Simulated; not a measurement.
The cell is an 18-atom cell of Cs4TlSbCl12 (P4/mmm) from a materials database; cell and atoms were relaxed with r2SCAN. Space group P4/mmm (No. 123), tetragonal; a = 7.469 Å, c = 10.477 Å in the conventional setting, 32.47 Å³ an atom. Cs has 12 Cl at 3.55–3.91 Å; Tl has 6 Cl at 2.61–2.63 Å; Sb has 6 Cl at 2.40 Å; Cl has 1 Tl at 2.63 Å and 4 Cs at 3.74 Å; Cl has 1 Sb at 2.40 Å and 4 Cs at 3.76 Å; Cl has 1 Sb at 2.40 Å and 4 Cs at 3.91 Å; Cl has 1 Tl at 2.61 Å and 4 Cs at 3.55 Å.

```cif
data_structure
_symmetry_space_group_name_H-M 'P 1'
_symmetry_Int_Tables_number 1
_cell_length_a 7.4686
_cell_length_b 7.4686
_cell_length_c 10.4766
_cell_angle_alpha 90.000
_cell_angle_beta 90.000
_cell_angle_gamma 90.000
_cell_volume 584.39
loop_
_atom_site_label
_atom_site_type_symbol
_atom_site_fract_x
_atom_site_fract_y
_atom_site_fract_z
_atom_site_occupancy
Cs1 Cs 0.50000 0.00000 0.77409 1
Cs2 Cs 0.00000 0.50000 0.22591 1
Cs3 Cs 0.50000 0.00000 0.22591 1
Cs4 Cs 0.00000 0.50000 0.77409 1
Tl1 Tl 0.00000 0.00000 0.00000 1
Sb1 Sb 0.50000 0.50000 0.50000 1
Cl1 Cl 0.00000 0.00000 0.74912 1
Cl2 Cl 0.50000 0.50000 0.27132 1
Cl3 Cl 0.72702 0.72702 0.50000 1
Cl4 Cl 0.24692 0.24692 0.00000 1
Cl5 Cl 0.72702 0.27298 0.50000 1
Cl6 Cl 0.24692 0.75308 0.00000 1
Cl7 Cl 0.00000 0.00000 0.25088 1
Cl8 Cl 0.50000 0.50000 0.72868 1
Cl9 Cl 0.27298 0.27298 0.50000 1
Cl10 Cl 0.75308 0.75308 0.00000 1
Cl11 Cl 0.27298 0.72702 0.50000 1
Cl12 Cl 0.75308 0.24692 0.00000 1
```

The questions ask for values computed with an electronic-structure code on this geometry. No magnetic order and no zero-point or thermal motion.

**Question.** What gap does r2SCAN give, and where are the band edges?

**Answer.** r2SCAN gives a direct gap of 1.23 eV at Γ.

**Question.** How does the gap change from r2SCAN to PBE (4×4×4)?

**Answer.** With PBE the gap is 0.91 eV and direct, at Γ. The gap differs by -0.32 eV from r2SCAN's.

**Question.** Estimate the gap with PBE+SOC on 4×4×4.

**Answer.** The PBE+SOC gap is direct at Γ: 0.90 eV. Spin-orbit coupling itself accounts for -0.01 eV. The gap differs by -0.33 eV from r2SCAN's.

**Question.** Estimate the gap with HSE06 on 2×2×2.

**Answer.** The HSE06 gap is direct at Γ: 1.95 eV. The gap differs by +0.72 eV from r2SCAN's.

**Question.** How does the gap change from r2SCAN to PBE0 (2×2×2)?

**Answer.** PBE0 gives a direct gap of 2.69 eV at Γ. The gap differs by +1.46 eV from r2SCAN's.

**Question.** What do these levels agree on?

**Answer.** r2SCAN covers 31 % of the step from PBE to HSE06. Spin-orbit coupling moves the least or the direct gap by up to 0.01 eV, so it can be left out where a tenth of an eV counts. All these functionals give a gap of the same kind, direct.

Only the levels marked +SOC include spin-orbit coupling.

The meshes of the hybrids are coarse, so their gaps aren't converged to the digits shown.

Cost: 7 timed runs behind this (inputs of 18 atoms) took 5.1 to 76 s of wall time each (median 10 s), on one NVIDIA H100 GPU, with 4 threads of AMD EPYC 7R13 (Zen 3). Among them: r2SCAN single point, 5.1 s; PBE band structure, 5.5 s; PBE relaxation, 10 s; r2SCAN relaxation, 19 s; HSE06 single point, 40 s; PBE0 single point, 76 s. This isn't a like-for-like benchmark. The hosts were shared, so the times are rough. The program was a development build.
